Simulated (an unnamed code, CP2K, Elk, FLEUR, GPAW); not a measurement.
## Fitting the PBE energy curve of CuZn

```cif
data_structure
_symmetry_space_group_name_H-M 'P 1'
_symmetry_Int_Tables_number 1
_cell_length_a 2.9450
_cell_length_b 2.9450
_cell_length_c 2.9450
_cell_angle_alpha 90.000
_cell_angle_beta 90.000
_cell_angle_gamma 90.000
_cell_volume 25.54
loop_
_atom_site_label
_atom_site_type_symbol
_atom_site_fract_x
_atom_site_fract_y
_atom_site_fract_z
_atom_site_occupancy
Zn1 Zn 0.50000 0.50000 0.50000 1
Cu1 Cu 0.00000 0.00000 0.00000 1
```

The cell was scaled at fixed shape and fractions and run with CP2K, POTENTIAL_UZH Zn GTH-PBE-q12, Cu GTH-PBE-q11; TZVP-MOLOPT-PBE-GTH basis; PBE, k mesh 9 × 9 × 9 on the cell of 2 atoms, fermi-dirac occupations of 0.05 eV, no spin polarisation, no spin-orbit coupling. Energies are those that the program minimises, any entropy of the smearing included. For a metal such a mesh isn't converged to the digits shown.

```csv
V (Å³/atom),energy over the lowest row (meV/atom)
12.0048,41.98
12.2602,24.07
12.5156,11.48
12.7710,?
13.0264,0.00
13.2819,0.11
13.5373,3.56
```

Question: Fit the third-order Birch-Murnaghan form, give V0, B0 and B′, and predict the energy left open.

Answer: With y = (V0/V)^(2/3), E = E0 + (9 V0 B0/16) [(y - 1)³ B′ + (y - 1)² (6 - 4y)]. Least squares through the rows shown give V0 = 13.1448 Å³/atom, E0 = -0.39 meV, B0 = 114.5 GPa (1 eV/Å³ = 160.218 GPa) and B′ = 5.01, with a largest miss of 0.00 meV. At V = 12.7710 the form with these constants gives 3.63 meV; the run gave 3.64 meV an atom. Other set-ups at this level, from all their volumes (Å³/atom, GPa): unnamed code, unnamed-code PAW (earlier soft set): V0 13.038, B0 113.7; Elk, all-electron APW+lo, large basis: V0 13.038, B0 113.6; FLEUR, all-electron, FLAPW: V0 13.040, B0 113.9; GPAW, GPAW PAW data sets (gpaw-data 1.2.1): V0 13.092, B0 113.

Wall times with 2 atoms in the input, where recorded: PBE equation of state in the unnamed code, 8.7 s on one thread, on Arm Neoverse V1 or Intel Xeon at 2.3 GHz. The hosts were shared, and the unnamed code was a development build.
